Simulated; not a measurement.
The following input was run with an electronic-structure code.

```yaml
crystal:
  lattice:
    - [0.0, 2.408, 2.408]
    - [2.408, 0.0, 2.408]
    - [2.408, 2.408, 0.0]
  atoms:
    - { symbol: Ag, position: [0.0, 0.0, 0.0] }
    - { symbol: O, position: [0.75, 0.75, 0.75] }
basis:
  ecutwfc: 420
kpoints:
  mp_grid: { grid: [16, 16, 16] }
hamiltonian:
  xc: pbe
scf:
  occupations: { method: gaussian, width: 0.1 }
output:
  forces: true
  stress: true
  eigenvalues: true
  populations: true
```

It can be run as
```bash
dft run input.yaml --threads 1 --pin off --backend cpu --events-out ev --progress --plain --runs-dir out  # memory cap (--max-ram) not shown
```

Method: DFT PBE, scalar-relativistic, plane waves, PAW.

Abridged output (final results; tables in files aren't shown):

```
SCF 1 converged in 6 iterations: F = -8154.879579 eV  dr2 = 1.34e-8
SCF converged after 6 iterations
Free energy (F): -8154.879579 eV
Harris-Foulkes:  -8154.879579 eV  (|F-HF|=1.16e-8)
Internal energy: -8154.868669 eV  (E = F + TS)
E sigma→0 (E₀):  -8154.874124 eV
Entropy (-TS):   -0.010910 eV (-5.455 meV/atom)
Fermi energy:    11.281980 eV
--- Per-component energies (eV) ---
  E_band       = -315.873155
  E_kinetic    = 700.384723
  E_local      = -2974.980371  (includes V_loc(G=0)·N_el)
  E_nonlocal   = 130.135648
  E_hartree    = 1300.582098
  E_xc         = -257.259915
  E_vxc        = -327.233910  (∫ρ·V_xc dr)
  E_paw        = -4059.241677  (= ΣΔE_a)
  E_vpaw       = -445.348285  (= ΣTr[D̂ρ^β])
  E_aug_tail   = 0.002681  (compensation charges beyond the density's cutoff)
  E_ewald      = -2994.491857
  E_smearing   = -0.010910  (= −TS)
--- Forces (eV/Å), atoms counted from 1 ---
  atom   1  Ag     0.00000000     0.00000000     0.00000000
  atom   2  O      0.00000000     0.00000000     0.00000000
--- Stress (GPa, compression-positive) ---
       17.916409       0.000000       0.000000
        0.000000      17.916409       0.000000
        0.000000       0.000000      17.916409
  P = ⅓ Tr σ = 17.9164 GPa (179.164 kbar)
--- Band table (eV; the first three rows and the last of 145) ---
  k-point 0: bands = ["-79.8266", "-43.3105", "-43.3105", "-43.3105", "-7.1819", "5.2299", "5.2299", "5.2299", "8.0174", "8.0174", "11.5655", "12.1871", "12.1871", "12.1871", "25.4837", "25.4837", "25.4837"]
  k-point 1: bands = ["-79.8266", "-43.3115", "-43.3107", "-43.3107", "-7.1676", "5.2175", "5.2494", "5.2494", "8.0113", "8.0113", "11.5278", "12.1622", "12.1622", "12.2680", "25.0036", "25.5211", "25.5211"]
  k-point 2: bands = ["-79.8264", "-43.3142", "-43.3111", "-43.3111", "-7.1271", "5.1949", "5.3038", "5.3038", "7.9980", "7.9980", "11.3160", "12.0873", "12.0873", "12.5978", "23.9180", "25.6113", "25.6113"]
  k-point 144: bands = ["-79.8248", "-43.3295", "-43.3257", "-43.3201", "-6.7100", "5.4495", "6.4090", "6.5416", "7.9621", "8.5853", "8.7773", "8.9333", "10.6256", "19.0609", "20.5368", "21.5560", "22.2650"]
--- Löwdin populations: 2 sites ---
  site symbol q [e]
     0     Ag     17.9697
     1      O      6.8836
  spilling = 0.005869 (of n_electrons = 25.000000)
```

Self-consistency was reached.

Spin polarisation was left out, and a magnetic state may lie lower.

Time and hardware: the PBE single point behind this (2 atoms in its input) needed 8.2 s of wall time on one thread (processor not recorded). The program was a development build.
